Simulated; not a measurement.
AlAgS$_{2}$: do energies and stresses tell the same story?

The calculation used DFT PBE, scalar-relativistic, plane waves, PAW.

Settings: cutoff 420 eV, Γ-centred mesh 9×9×4 on the computed 4-atom cell, Gaussian smearing of 0.02 eV; no spin polarisation.

Relaxed cell: P3m1, a = 3.542 Å, b = 3.542 Å, c = 6.880 Å, α = 90.00°, β = 90.00°, γ = 120.00°, 4 atoms in the primitive cell. Whether it is the stable form of this composition wasn't checked.

Energies at zero smearing and pressures from the stress tensor, at volumes with shape and atoms relaxed:
```json
{"V (Å³/atom)": "16.444", "E − E(first) (meV/atom)": "0.00", "P (GPa)": "12.85"}
{"V (Å³/atom)": "17.005", "E − E(first) (meV/atom)": "-37.69", "P (GPa)": "8.81"}
{"V (Å³/atom)": "17.565", "E − E(first) (meV/atom)": "-62.33", "P (GPa)": "5.38"}
{"V (Å³/atom)": "18.126", "E − E(first) (meV/atom)": "-75.91", "P (GPa)": "2.46"}
{"V (Å³/atom)": "18.687", "E − E(first) (meV/atom)": "-80.08", "P (GPa)": "-0.01"}
{"V (Å³/atom)": "19.247", "E − E(first) (meV/atom)": "-76.29", "P (GPa)": "-2.10"}
{"V (Å³/atom)": "19.808", "E − E(first) (meV/atom)": "-65.76", "P (GPa)": "-3.87"}
{"V (Å³/atom)": "20.555", "E − E(first) (meV/atom)": "-43.03", "P (GPa)": "-5.81"}
```

Question: Check P = −dE/dV between neighbouring volumes, and get the bulk modulus from the pressures alone.

Answer: With 1 eV/Å³ = 160.2 GPa:
```
middle V (Å³/atom)  −ΔE/ΔV (GPa) mean P (GPa)
            16.724        10.772        10.831
            17.285         7.042         7.092
            17.846         3.879         3.921
            18.406         1.193         1.229
            18.967        -1.083        -1.054
            19.527        -3.009        -2.985
            20.182        -4.873        -4.838
```

The two differ by 0.06 GPa at most. The mean of two end pressures misses the average over a step by about ΔV² P″/12, up to 0.05 GPa here; with that taken off 0.00 GPa remains. Around V = 18.687 Å³/atom, the two neighbours give B = −V ΔP/ΔV = 18.687 × 4.56 / 1.121 = 76.1 GPa, against B0 = 75.6 GPa from the Birch–Murnaghan fit of the energies.

Wall time of the runs with 4 atoms in the input, where recorded: PBE fixed-volume relaxation (7 runs), 26 to 36 s each; PBE cell relaxation, 35 s; PBE single point, 64 s. They ran on one thread of Arm Neoverse V1. Launch command: `dft run input.yaml --threads 1 --pin off --max-ram 2560MiB --backend cpu --events-out ev --progress --plain --runs-dir out`. Each time covers all that its run computed. The hosts were shared, and the program was a development build.
